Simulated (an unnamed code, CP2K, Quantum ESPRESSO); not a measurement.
# LaBi: equilibrium volume by level of theory

**What was measured.** The equilibrium volume of LaBi (Fm-3m) is reported as 35.61 Å³/atom (arxiv:1604.08945). The runs below try to reproduce it.

It takes space group Fm-3m (No. 225, cubic). The conventional cell has a = 6.565 Å, b = 6.565 Å, c = 6.565 Å, α = 90.00°, β = 90.00°, γ = 90.00°. Bi (site symmetry m-3m) is surrounded by 6 La at 3.28 Å. Around La (site symmetry m-3m) lie 6 Bi at 3.28 Å.

| rung | level | program and potentials | cutoff (eV) | k mesh | smearing | task | spin | core time | chip | equilibrium volume (Å³/atom) | miss | notes |
| --- | --- | --- | --- | --- | --- | --- | --- | --- | --- | --- | --- | --- |
| GGA | PBEsol | unnamed code, all-electron LAPW, scalar-relativistic | - | 7 × 7 × 7 | fermi-dirac 0.05 | relaxation of cell and atoms | off | 12 s | Intel Xeon 6975P-C Granite Rapids | 35.27 | -1.0 % | - |
| LDA | LDA | unnamed code, all-electron LAPW, scalar-relativistic | - | 5 × 5 × 5 | fermi-dirac 0.05 | relaxation of cell and atoms | off | 17 s | Arm Neoverse V1 | 34.43 | -3.3 % | coarse mesh |
| GGA + dispersion | PBEsol+D4 | unnamed code, all-electron LAPW, scalar-relativistic | - | 7 × 7 × 7 | fermi-dirac 0.05 | relaxation of cell and atoms | off | 18 s | Arm Neoverse V2 | 34.61 | -2.8 % | - |
| GGA + dispersion | PBEsol+D3(BJ) | unnamed code, all-electron LAPW, scalar-relativistic | - | 7 × 7 × 7 | fermi-dirac 0.05 | relaxation of cell and atoms | off | 23 s | Intel Xeon Platinum 8488C Sapphire Rapids | 33.77 | -5.2 % | - |
| GGA + dispersion | BLYP+D3(BJ) | unnamed code, all-electron LAPW, scalar-relativistic | - | 7 × 7 × 7 | fermi-dirac 0.05 | relaxation of cell and atoms | off | 23 s | Arm Neoverse V1 | 35.55 | -0.2 % | - |
| GGA + dispersion | BLYP+D4 | unnamed code, all-electron LAPW, scalar-relativistic | - | 7 × 7 × 7 | fermi-dirac 0.05 | relaxation of cell and atoms | off | 35 s | Arm Neoverse V1 | 36.73 | +3.1 % | - |
| GGA | BLYP | unnamed code, all-electron LAPW, scalar-relativistic | - | 7 × 7 × 7 | fermi-dirac 0.05 | relaxation of cell and atoms | off | 37 s | Arm Neoverse V1 | 39.17 | +10.0 % | - |
| LDA | LDA | unnamed code, all-electron LAPW, scalar-relativistic | - | 7 × 7 × 7 | fermi-dirac 0.05 | equation of state | off | 50 s | Arm Neoverse V2 | 34.39 | -3.4 % | - |
| LDA | LDA | unnamed code, all-electron LAPW, relativistic spinors | - | 5 × 5 × 5 | fermi-dirac 0.05 | relaxation of cell and atoms | SOC, no magnetisation | 3 min | Arm Neoverse V1 | 34.17 | -4.0 % | coarse mesh |
| GGA | PBEsol | Quantum ESPRESSO, PseudoDojo 0.4.1 SR PBEsol standard | 1497 | 7 × 7 × 7 | fermi-dirac 0.05 | equation of state | off | - | AMD EPYC 9R45 Zen 5 | 35.23 | -1.1 % | - |
| meta-GGA | r2SCAN | CP2K, POTENTIAL_UZH Bi GTH-SCAN-q5, La GTH-SCAN-q11; TZVP-MOLOPT-SCAN-GTH, TZVP-MOLOPT-SR-GTH basis | - | 7 × 7 × 7 | fermi-dirac 0.01 | equation of state | off | - | Arm Neoverse V2 | 36.95 | +3.8 % | atomic basis |

Times are single runs on shared hosts and different chips, so they are rough; meshes, cutoffs and the tasks' sizes weigh on the time. Smearing widths are in eV. For a metal such meshes aren't converged. Meshes differ between rows, which moves values too. Meshes are those of the run's cell of 2 atoms unless a note names another. Relaxations start from the cell shown or near it and stop with a little pressure left. The cell shown, of 35.37 Å³ an atom, is the runs' start and not the measured value. Misses use the values as printed. Runs on faulty files, with rough fits or with known faults for this quantity aren't shown. PBE isn't shown for this crystal.

By rung: LDA 34.39; GGA 35.23 to 39.17; GGA + dispersion 33.77 to 36.73; LDA on coarse meshes 34.17 to 34.43; meta-GGA in atomic bases 36.95 (Å³/atom). Measured: 35.61 Å³/atom (arxiv:1604.08945). Closest, coarse meshes and atomic bases left aside, is BLYP+D3(BJ) (-0.2 %). The runs are for a static lattice, while measurements hold temperature and zero-point motion.

Quantum ESPRESSO was version 7.5.
